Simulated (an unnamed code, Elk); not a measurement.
# Core levels of Cs

```
CELL_PARAMETERS angstrom
-3.02250 3.02250 3.02250
3.02250 -3.02250 3.02250
3.02250 3.02250 -3.02250
ATOMIC_POSITIONS crystal
Cs 0.00000 0.00000 0.00000
```

Structure: COD 9011010, as refined from experiment and not relaxed.

Computed with DFT, PBE, all-electron APW+lo, Dirac cores, scalar-relativistic bands (Elk 11.2.3 with local patches).

Settings: a Γ-centred 8×8×8 k mesh, Fermi–Dirac smearing of 0.0544 eV, R·Kmax = 8 on the mean sphere radius, lmax = 10, no spin polarisation; Elk's stock basis has no local orbital for empty d or f shells, so empty levels can lie too high; the unnamed code's LAPW agrees with Elk's plain run of this crystal in finding no gap (where the two part, Elk's levels and gaps are left out).

Levels are Kohn–Sham eigenvalues in eV below the Fermi level. Cores are solved by the Dirac equation on point nuclei, without Breit or QED terms; the bands are scalar-relativistic. These are initial-state values: measured binding energies are usually larger (except deep s levels of the heaviest atoms), while splittings and shifts carry over better.

Problem. List the core levels of Cs.

Solution. 1s 35769.6, 2s 5606.5, 2p1/2 5274.1, 2p3/2 4921.8, 3s 1163.40, 3p1/2 1024.58, 3p3/2 957.07, 3d3/2 713.28, 3d5/2 698.94, 4s 217.22, 4p1/2 167.41, 4p3/2 153.64.

Problem. What are the spin–orbit splittings of the core shells of Cs?

Solution. 2p 352.3 eV, 3p 67.5 eV, 3d 14.3 eV, 4p 13.8 eV.

Shifts from these values (positive: deeper below the Fermi level) under changes of the run:

```tsv
change	Cs 1s (eV)	Cs 4p3/2 (eV)
volume scaled by 0.96	-0.02	-0.02
functional PBEsol	-17.17	?
volume scaled by 1.04	+0.02	+0.02
functional AM05	-35.94	?
```

Problem. Fill in "Cs 4p3/2 (eV)" for the row "functional AM05".

Solution. -0.33.

Problem. What belongs in the row "functional PBEsol", column "Cs 4p3/2 (eV)"?

Solution. -0.25.

Wall times: unnamed code, 2.4 s, on one thread of Arm Neoverse V2 (where recorded). The unnamed code was a development build.
